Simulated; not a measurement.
The system is Ti3AlC.

```
Ti Al C
1.0
     4.16994    0.00000    0.00000
     0.00000    4.16994    0.00000
     0.00000    0.00000    4.16994
Ti Al C
3 1 1
Direct
  0.00000 0.50000 0.50000
  0.50000 0.00000 0.50000
  0.50000 0.50000 0.00000
  0.00000 0.00000 0.00000
  0.50000 0.50000 0.50000
```

The cell comes from a database or a generator and needn't be the stable form of this composition.

```yaml
Program: an electronic-structure code
Task: relaxation of cell and atoms
Functional: PBEsol
Potentials_or_basis: built-in PAW
Cutoff: "420 eV (not typed: the program's choice for these potentials)"
k_mesh: 5 × 5 × 5
Occupations: fermi-dirac, width 0.05 eV
Spin: no spin polarisation
```

At the start: volume 14.50 Å³/atom.

**Question.** Where does the relaxation end?

**Answer.** It ends after 4 steps and the volume is 14.20 Å³/atom (-2.1 %); space group Pm-3m (No. 221, to 0.05 Å).

The path:
```tsv
step	energy change (eV)	largest force (eV/Å)	volume (Å³)
1	0.0000	0.0000	72.51
2	-0.0162	0.0000	70.75
3	-0.0165	0.0000	71.01
4	-0.0158	0.0000	71.01
```

Final structure:
```xyz
5
Lattice="4.1411 0.0000 0.0000 0.0000 4.1411 0.0000 0.0000 0.0000 4.1411" Properties=species:S:1:pos:R:3 pbc="T T T"
Ti    0.0000    2.0705    2.0705
Ti    2.0705    0.0000    2.0705
Ti    2.0705    2.0705    0.0000
Al    0.0000    0.0000    0.0000
C     2.0705    2.0705    2.0705
```

Caveat: the plane-wave basis is chosen anew once the cell has moved, so the energies of steps on either side of that aren't comparable; the PAW data sets come from PBE, with cores solved anew for the run's functional, which leaves a small shift of forces and pressure.

Time and hardware: the PBEsol cell relaxation behind this (5 atoms in its input) took 3.8 s of wall time on 2 threads of Arm Neoverse V2, with a peak memory of 0.34 GiB. The command was `dft run input.yaml --threads 2 --pin off --max-ram 5632MiB --backend cpu --events-out ev --progress --plain --runs-dir out`. The host was shared, and the program was a development build.
